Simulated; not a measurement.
Input and command of a calculation (plane waves; scalar-relativistic PAW potentials unless the input names others):

```yaml
crystal:
  lattice:
    - [4.7328911442, 0.0, 0.0]
    - [-2.3664455721, 4.0988039642, 0.0]
    - [0.0, 0.0, 8.5417540719]
  atoms:
    - { symbol: Si, position: [0.6666666667, 0.3333333333, 0.9364995101] }
    - { symbol: Si, position: [0.6666666667, 0.3333333333, 0.5635004899] }
    - { symbol: Si, position: [0.3333333333, 0.6666666667, 0.0635004899] }
    - { symbol: Si, position: [0.3333333333, 0.6666666667, 0.4364995101] }
    - { symbol: O, position: [0.0, 0.3582917027, 0.0] }
    - { symbol: O, position: [0.3582917027, 0.3582917027, 0.5] }
    - { symbol: O, position: [0.6417082973, 0.0, 0.5] }
    - { symbol: O, position: [0.6417082973, 0.6417082973, 0.0] }
    - { symbol: O, position: [0.0, 0.6417082973, 0.5] }
    - { symbol: O, position: [0.6666666667, 0.3333333333, 0.75] }
    - { symbol: O, position: [0.3333333333, 0.6666666667, 0.25] }
    - { symbol: O, position: [0.3582917027, 0.0, 0.0] }
basis:
  ecutwfc: 420
kpoints:
  mp_grid: { grid: [6, 5, 5] }
hamiltonian:
  xc: pbe
scf:
  occupations: { method: gaussian, width: 0.02 }
  max_iter: 100
output:
  forces: true
  eigenvalues: true
  stress: true
```

```bash
dft run input.yaml --threads 2 --pin off --max-ram 5120MiB --backend cpu --events-out ev --progress --plain --runs-dir out
```

Abridged log:
```
Warning: crystal.symmetry: narrowed to the stabiliser of the k-point mesh — unitary ops 12 → 2; excluded 10 operations that carry a point of the 6×5×5 mesh (shift [0, 0, 0]) off the mesh (the run samples exactly the mesh kpoints.mp_grid names, as under crystal.symmetry.detect: false, and its converged state has the mesh's symmetry, not the crystal's; ε∞, the Born charges and the force constants of a linear response (`dielectric:` by the response, `phonons.method: dfpt`) are averaged over those of the crystal's operations that the state keeps within a tolerance, where `mesh_tensors`, `unaverage ...
Basis set: ecut = 420 eV, 3251 PW (Γ), exchange–correlation on 64×64×120 points (8 copies of the dense FFT grid, shifted against one another)
Bands: 44, of which v1, the nominal top of the filled ones, is band 32 counted from 1 (31 counted from 0)
Symmetry: 2 space group operations
k-points: 48 of 150 (time reversal used)
SCF iter   1: F=—  HF=-7095.751080 eV  |F-HF|=—  |Δ(HF+E_count)|=         —  Δρ=1.21e-3  dr2=1.41e-3  ethr=1.77e-3  ⟨swp⟩=6.8  Hψ=10677  notcnv=0  defer=57
SCF iter   2: F=—  HF=-7095.754940 eV  |F-HF|=—  |Δ(HF+E_count)|=   3.86e-3  Δρ=6.07e-4  dr2=2.82e-4  ethr=2.20e-6  ⟨swp⟩=2.6  Hψ=4796  notcnv=0  defer=210
SCF iter   3: F=—  HF=-7095.755692 eV  |F-HF|=—  |Δ(HF+E_count)|=   7.51e-4  Δρ=2.08e-4  dr2=5.94e-5  ethr=4.40e-7  ⟨swp⟩=2.0  Hψ=3411  notcnv=0  defer=66
automatic band count: iteration 3 solves 41 bands in place of 44: the levels show a gap, and the empty bands left out lie too high to hold charge; the band table lists the bands solved (type scf.n_extra_bands for more)
SCF iter   4: F=—  HF=-7095.755272 eV  |F-HF|=—  |Δ(HF+E_count)|=   4.19e-4  Δρ=6.52e-5  dr2=7.38e-6  ethr=9.28e-8  ⟨swp⟩=2.0  Hψ=3070  notcnv=0  defer=66
SCF iter   5: F=—  HF=-7095.755272 eV  |F-HF|=—  |Δ(HF+E_count)|=   3.41e-7  Δρ=2.59e-5  dr2=1.24e-6  ethr=1.15e-8  ⟨swp⟩=2.0  Hψ=2902  notcnv=0  defer=66
SCF iter   6: F=-7095.755272 eV  HF=-7095.755272 eV  |F-HF|=7.60e-9  |Δ(HF+E_count)|=   4.61e-7  Δρ=5.84e-6  dr2=4.57e-8  ethr=1.56e-10  ⟨swp⟩=6.9  Hψ=10039  notcnv=0
SCF 1 converged in 6 iterations: F = -7095.755272 eV  dr2 = 4.57e-8
SCF converged after 6 iterations
Free energy (F): -7095.755272 eV
Harris-Foulkes:  -7095.755272 eV  (|F-HF|=7.60e-9)
Internal energy: -7095.755272 eV  (E = F + TS)
E sigma→0 (E₀):  -7095.755272 eV
Fermi energy:    4.655484 eV
--- Forces (eV/Å), atoms counted from 1 ---
  atom   1  Si     0.00000069    -0.00000674    -0.00034058
  atom   2  Si    -0.00001390     0.00001614     0.00034065
  atom   3  Si     0.00001390    -0.00001614     0.00034065
  atom   4  Si    -0.00000069     0.00000674    -0.00034058
  atom   5  O      0.00006440    -0.00005648     0.00000306
  atom   6  O     -0.00005810    -0.00009626     0.00000871
  atom   7  O      0.00014265     0.00000852    -0.00000974
  atom   8  O      0.00005810     0.00009626     0.00000871
  atom   9  O     -0.00006440     0.00005648     0.00000306
  atom  10  O     -0.00000039    -0.00000219    -0.00000202
  atom  11  O      0.00000039     0.00000219    -0.00000202
  atom  12  O     -0.00014265    -0.00000852    -0.00000974
--- Stress (GPa, compression-positive) ---
        7.991590      -0.000227       0.000000
       -0.000227       7.991573       0.000000
        0.000000       0.000000       8.007932
  P = ⅓ Tr σ = 7.9970 GPa (79.970 kbar)
```

One setting here is unusual or wrong in general: a mesh that breaks the symmetry (kpoints.mp_grid.grid: [6, 6, 4] → [6, 5, 5]). For this cell it did little harm to the result: the run converged in 6 SCF iterations with an energy at zero smearing within 0.01 meV/atom of the reference's, pressure 8.00 GPa, largest force 0.000 eV/Å, gap on the mesh 5.69 eV. The program drops the symmetry operations that the mesh breaks, which leaves more k-points to solve, 48 here. A reference run on usual settings, whose relaxation ended at this geometry, converged, and the end of its own relaxation has pressure 8.00 GPa, largest force 0.000 eV/Å, gap on the mesh 5.68 eV (its cell was held, or driven to that pressure on purpose).

It took 13 s on 2 threads of Arm Neoverse V2 (shared host), peak memory 0.51 GiB.